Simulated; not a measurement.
SiRu:

```xyz
2
Lattice="2.9161 0.0000 0.0000 0.0000 2.9161 0.0000 0.0000 0.0000 2.9161" Properties=species:S:1:pos:R:3 pbc="T T T"
Ru    0.0000    0.0000    0.0000
Si    1.4581    1.4581    1.4581
```

The cell comes from a database or a generator and needn't be the stable form of this composition.

| Property | Result |
| --- | --- |
| Program | unnamed code |
| Task | relaxation of cell and atoms |
| Functional | PBE |
| Potentials or basis | built-in PAW |
| Cutoff | 420 eV (not typed: the program's choice for these potentials) |
| k mesh | 7 × 7 × 7 |
| Occupations | fermi-dirac, width 0.05 eV |
| Spin | no spin polarisation |

At the start: volume 12.40 Å³/atom.

How do energy, volume and symmetry change on relaxing?

It ends after 4 steps and the volume is 12.72 Å³/atom (+2.6 %); space group Pm-3m (No. 221, to 0.05 Å).

Step by step:
```tsv
step	energy change (eV)	largest force (eV/Å)	volume (Å³)
1	0.0000	0.0000	24.80
2	-0.0125	0.0000	25.52
3	-0.0128	0.0000	25.43
4	-0.0130	0.0000	25.43
```

Final structure:
```
Ru Si
1.0
     2.94079    0.00000    0.00000
     0.00000    2.94079    0.00000
     0.00000    0.00000    2.94079
Ru Si
1 1
Direct
  0.00000 0.00000 0.00000
  0.50000 0.50000 0.50000
```

Caveat: the plane-wave basis is chosen anew once the cell has moved, so the energies of steps on either side of that aren't comparable.

Cost: the PBE cell relaxation behind this (2 atoms in its input) took 1.6 s of wall time on 2 threads of Arm Neoverse V1, with a peak memory of 0.27 GiB. Command: `dft run input.yaml --threads 2 --pin off --max-ram 5632MiB --backend cpu --events-out ev --progress --plain --runs-dir out`. The host was shared, and the program was a development build.
